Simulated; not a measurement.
CaNi2:

```xyz
6
Lattice="0.0000 3.5627 3.5627 3.5627 0.0000 3.5627 3.5627 3.5627 0.0000" Properties=species:S:1:pos:R:3 pbc="T T T"
Ni    2.6720    2.6720    0.8907
Ni    2.6720    0.8907    2.6720
Ni    0.8907    2.6720    2.6720
Ni    0.8907    0.8907    0.8907
Ca    5.3440    5.3440    5.3440
Ca    3.5627    3.5627    3.5627
```

The cell is a database's computed one.

Base run:

```yaml
Program: an electronic-structure code
Functional: PBE
Potentials_or_basis: built-in PAW
Cutoff: "420 eV (not typed: the program's choice for these potentials)"
k_mesh: 6 × 6 × 6
Occupations: fermi-dirac, width 0.05 eV
Spin: collinear spin, ferromagnetic start
Starting_moments: "[0.25, 0.25, 0.25, 0.25, 0.0, 0.0] μB"
Fixed_moment: 1 μB
```

Its results: pressure 3.2 GPa; site moments Ni +0.26; Ca -0.01 μB.

Task: The run is repeated on the same cell with these changes: fixed moment from 1 μB to 6 μB; moments at the start from [0.25, 0.25, 0.25, 0.25, 0.0, 0.0] to [1.5, 1.5, 1.5, 1.5, 0.0, 0.0]. What comes out?

Result: Pressure 10.6 GPa; site moments Ni +1.13; Ca +0.21 μB.

Caveats: the total moment is fixed, so each spin has its own Fermi level; the thresholds are loose for stress.

Timing: of two timed runs behind this (PBE single point; inputs of 6 atoms), the shorter took 6.3 s of wall time and the longer 7.5 s, on 2 threads of Arm Neoverse V2. Launch command: `dft run input.yaml --threads 2 --pin off --max-ram 5632MiB --backend cpu --events-out ev --progress --plain --runs-dir out`. The hosts were shared with other jobs. The program was a development build.
